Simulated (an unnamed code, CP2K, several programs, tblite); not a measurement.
Energy against volume for Ag3SI (started from an entry of an open crystallographic database), at fixed shape and fractional coordinates, computed by several methods (PBE and r2SCAN, where shown, with plane waves in the unnamed code); the cell shown is that of r2SCAN. With free coordinates or axes held, a curve is too stiff, and on another method's shape its minimum isn't the method's own volume. Space group R3 (No. 146), trigonal; conventional cell a = 6.921 Å, c = 8.545 Å, 23.63 Å³ an atom. Ag has 2 S at 2.54–2.58 Å and 2 I at 3.02–3.23 Å; S has 6 Ag at 2.54–2.58 Å; I has 6 Ag at 3.02–3.23 Å. (Simulation; spin polarisation is off.) Energies count from each curve's lowest point; fits are third-order Birch-Murnaghan.

```
Ag S I
1.0
     3.46030    1.99780    2.84840
    -3.46030    1.99780    2.84840
     0.00000   -3.99561    2.84840
Ag S I
3 1 1
Cartesian
  -1.2230 2.7605 4.0976
  -1.7792 -2.4394 4.0976
  3.0022 -0.3211 4.0976
  0.0000 0.0000 0.3071
  0.0000 0.0000 4.2247
```

GFN1-xTB (tblite), on the shape of the cell shown, as a cluster of 60 atoms at the zone centre:
```tsv
V (Å³/atom)	E (meV/atom)
20.794	290.74
22.211	0.00
23.629	32661.61
25.047	35371.89
26.465	35405.74
```
The points scatter about a smooth fit, a numerical artefact, so no fit is quoted.

PBE/SZV (CP2K), on the shape of the cell shown:
```
V (Å³/atom)  E (meV/atom)
     20.794        243.82
     22.211        110.29
     23.629         35.39
     25.047          2.56
     26.465          0.00
```
The lowest point is an end point, so the minimum isn't bracketed.

PBE/DZVP (CP2K), on the shape of the cell shown:
```tsv
V (Å³/atom)	E (meV/atom)
20.794	112.64
22.211	34.87
23.629	1.90
25.047	0.00
26.465	19.58
```
V₀ = 24.42 Å³ an atom and B₀ = 49 GPa.

Problem. PBE, on the shape of its own relaxed cell, gives
```csv
V (Å³/atom),E (meV/atom)
22.640,15.25
23.363,3.55
24.085,0.00
24.808,3.18
25.530,11.93
```
What equilibrium volume and bulk modulus follow?

Solution. V₀ = 24.08 Å³ an atom and B₀ = 50 GPa.

r2SCAN, on the shape of its own relaxed cell:
```tsv
V (Å³/atom)	E (meV/atom)
22.211	16.66
22.920	3.87
23.629	0.00
24.338	3.56
25.047	13.25
```
V₀ = 23.62 Å³ an atom and B₀ = 56 GPa.

Wall-clock times, where recorded: PBE single point in the unnamed code (5 runs, 5 atoms), 3 to 3.2 s each on 2 threads; r2SCAN single point in the unnamed code (5 runs, 5 atoms), 6.4 to 8.2 s each on 2 threads. They ran on Arm Neoverse V2. Each time covers all that its run computed. The hosts were shared with other jobs. The unnamed code was a development build.
